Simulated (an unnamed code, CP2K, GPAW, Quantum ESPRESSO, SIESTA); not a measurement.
# One calculation of Ru, 8 ways

```
Ru
1.0
     2.70580    0.00000    0.00000
    -1.35290    2.34329    0.00000
     0.00000    0.00000    4.28190
Ru
2
Direct
  0.66667 0.33333 0.75000
  0.33333 0.66667 0.25000
```

Alike in all runs: task band structure; functional PBE; k mesh 11 × 11 × 6; occupations fermi-dirac, width 0.05 eV; no spin polarisation; no spin-orbit coupling. Pressure is positive in compression and, in plane waves, holds the error of the finite cutoff, which the unnamed code's Pulay term estimates and takes out.

```tsv
program and potentials	plane-wave cutoff (eV)	notes	pressure (GPa)
SIESTA, files PseudoDojo sr-pbe-0.4.1-standard, DZP (energy shift 0.003 Ry; two zetas on semicore shells)	-	atomic basis	8.17
unnamed code, JTH PAW	1800	Pulay term of +0.04 GPa included	4.42
Quantum ESPRESSO, PseudoDojo 0.4.1 SR PBE standard	1143	-	5.13
unnamed code, unnamed-code NC	1143	Pulay term of +0.06 GPa included	4.53
GPAW, GPAW PAW data sets (gpaw-data 1.2.1)	600	-	3.66
CP2K, POTENTIAL_UZH Ru GTH-PBE-q16; TZVP-MOLOPT-PBE-GTH basis	-	atomic basis	7.40
SIESTA, files sg15-pbe-1.2, DZP (energy shift 0.003 Ry; two zetas on semicore shells)	-	atomic basis	8.65
unnamed code, all-electron LAPW, scalar-relativistic	-	-	4.52
```

The pressure spans 3.66 (GPAW, GPAW PAW data sets (gpaw-data 1.2.1)) to 8.65 GPa (SIESTA, files sg15-pbe-1.2, DZP (energy shift 0.003 Ry; two zetas on semicore shells)), with all-electron results at 4.52. Rows in atomic bases carry the error of their basis and grid, which can be large.

Differences between rows come from potentials, basis sets and numerical settings, since the functional is the same but for its coding. Runs on potential files found faulty are left out.

Every row gives a positive pressure, so PBE would expand this cell, which lies close to the measured lattice of hcp ruthenium. That fits the functional's usual slight underbinding of 4d metals. The pressure reaches several GPa although the misfit in length is small, because ruthenium is very stiff: its d band is filled to a little beyond the middle, so mostly bonding states are occupied and cohesion is strong. The pressure therefore magnifies small errors in equilibrium volume and doesn't indicate a poor description of the bonding.

The two unnamed-code pseudised runs, at 4.42 and 4.53 GPa, bracket the all-electron 4.52 GPa closely, which suggests that their treatment of the core adds little to the expansion. The three atomic-basis rows all lie higher, from 7.40 to 8.65 GPa, probably because their limited variational freedom costs more energy as the atoms are pressed together. A single pressure doesn't separate the stress along the c axis from that in the basal plane, so the preferred axial ratio remains untested.

Wall times with 2 atoms in the input: PBE band structure in the unnamed code (3 runs), 7.9 to 49 s each on 1 to 2 threads. They ran on various Arm Neoverse and Intel Xeon processors. The hosts were shared, and the unnamed code was a development build. Quantum ESPRESSO was version 7.5.
